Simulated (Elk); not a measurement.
What a change of settings does: NbIr

First run: DFT, PBE, all-electron APW+lo, core hole, Dirac cores, scalar-relativistic bands (Elk 11.2.3 with local patches).

Command: `OMP_NUM_THREADS=2 elk` It took 120 s on 2 threads of Arm Neoverse V2, with other jobs on the host, peak memory 0.21 GiB.

```
tasks
  0
  10

xctype
  20

rgkmax
  7.0

gmaxvr
  12.0

lmaxapw
  8

lmaxo
  6

lmaxi
  3

nrmtscf
  1.5

nempty
  10

epspot
  1e-06

epsengy
  1e-05

maxscl
  120

lradstp
  4

swidth
  0.003

sppath
  './'

avec
  -5.38637601218 5.38637601218 7.29623256718
  5.38637601218 -5.38637601218 7.29623256718
  5.38637601218 5.38637601218 -7.29623256718

atoms
  3
  'Nb_h1.in'
  1
  0.500000000000 0.000000000000 0.000000000000   0.000 0.000 0.000
  'Nb.in'
  3
  0.000000000000 0.500000000000 0.000000000000   0.000 0.000 0.000
  0.000000000000 0.000000000000 0.500000000000   0.000 0.000 0.000
  0.500000000000 0.500000000000 0.500000000000   0.000 0.000 0.000
  'Ir.in'
  4
  0.000000000000 0.000000000000 0.000000000000   0.000 0.000 0.000
  0.500000000000 0.500000000000 0.000000000000   0.000 0.000 0.000
  0.500000000000 0.000000000000 0.500000000000   0.000 0.000 0.000
  0.000000000000 0.500000000000 0.500000000000   0.000 0.000 0.000

ngridk
  6 6 6

wplot
  150 100 1
  -0.45 0.75
```

Nb_h1.in (head):

```
 'Nb_h1'    : spsymb
  -41.0000    : spzn
  0.312348E-06    2.3700    48.5558    600    : rminsp, rmt, rmaxsp, nrmt
  15                                        : nstsp
   1   0   1   2.00000  T    : nsp, lsp, ksp, occsp, spcore
   2   0   1   2.00000  T
   2   1   1   2.00000  T
   2   1   2   3.00000  T
   3   0   1   2.00000  T
   3   1   1   2.00000  T
   3   1   2   4.00000  T
   3   2   2   4.00000  T
   3   2   3   6.00000  T
   4   0   1   2.00000  F
   4   1   1   2.00000  F
   4   1   2   4.00000  F
   4   2   2   3.00000  F
   4   2   3   2.00000  F
   5   0   1   1.00000  F
```

The cell is entry 1538113 of the Crystallography Open Database, unrelaxed.

This run: hole of 1 electron in 2p3/2 of atom 1 (Nb).

It converges in 23 loops, with a charge error of 0.0059 e.

The input is then changed:

```diff
# blocks are written on one line here
-tasks: 0 | 10
+tasks: 0
-lmaxapw: 8
+lmaxapw: 7
+stype: 0
-wplot: 150 100 1 | -0.45 0.75
```

Question: What does the second run give?

Answer: It converges in 23 loops, with a total energy (smearing term included) -12.8 meV/atom against the first run's, with a charge error of 0.0053 e. More than one line changes, and not each need have an effect. Results part of its log:
```
Loop number : 23
Energies :
 Fermi                       :     0.46795345369654
 sum of occupied eigenvalues :     -52834.618657045
 electron kinetic            :      97147.937194553
 core electron kinetic       :      93743.483724977
 Coulomb                     :     -181906.25694701
 Coulomb potential           :     -147538.67175834
 nuclear-nuclear             :     -8903.8775351024
 electron-nuclear            :     -198692.65233134
 Hartree                     :      25690.272919425
 Madelung                    :     -108136.92106785
 xc potential                :     -2443.8840932621
 exchange                    :     -1841.9714450805
 correlation                 :     -27.505521030881
 electron entropic           :    -0.11182158878262E-02
 total energy                :     -86627.797836789
Density of states at Fermi energy :    248.4924195
 (states/Hartree/unit cell)
Estimated indirect band gap :   0.2116043306E-03
 from k-point 15 to k-point 14
Estimated direct band gap   :   0.2373281842E-02
 at k-point 20
Charges :
 core                        :    303.0000000
 valence                     :    169.0000000
 interstitial                :    14.43024105
 muffin-tins (core leakage)
  species : 1 (Nb_h1)
   atom 1                    :    38.79247821     (  0.7131523105E-06)
  species : 2 (Nb)
   atom 1                    :    38.61992617     (  0.4213874664E-05)
   atom 2                    :    38.59787355     (  0.4200409414E-05)
   atom 3                    :    38.59787355     (  0.4200409414E-05)
  species : 3 (Ir)
   atom 1                    :    75.74040187     (  0.8800645436E-03)
   atom 2                    :    75.74040187     (  0.8800645436E-03)
   atom 3                    :    75.74040187     (  0.8800645436E-03)
   atom 4                    :    75.74040187     (  0.8800645436E-03)
 total in muffin-tins        :    457.5697590
 total calculated charge     :    471.9946634
 total charge                :    472.0000000
 error                       :   0.5336617106E-02
Wrote STATE.OUT
```
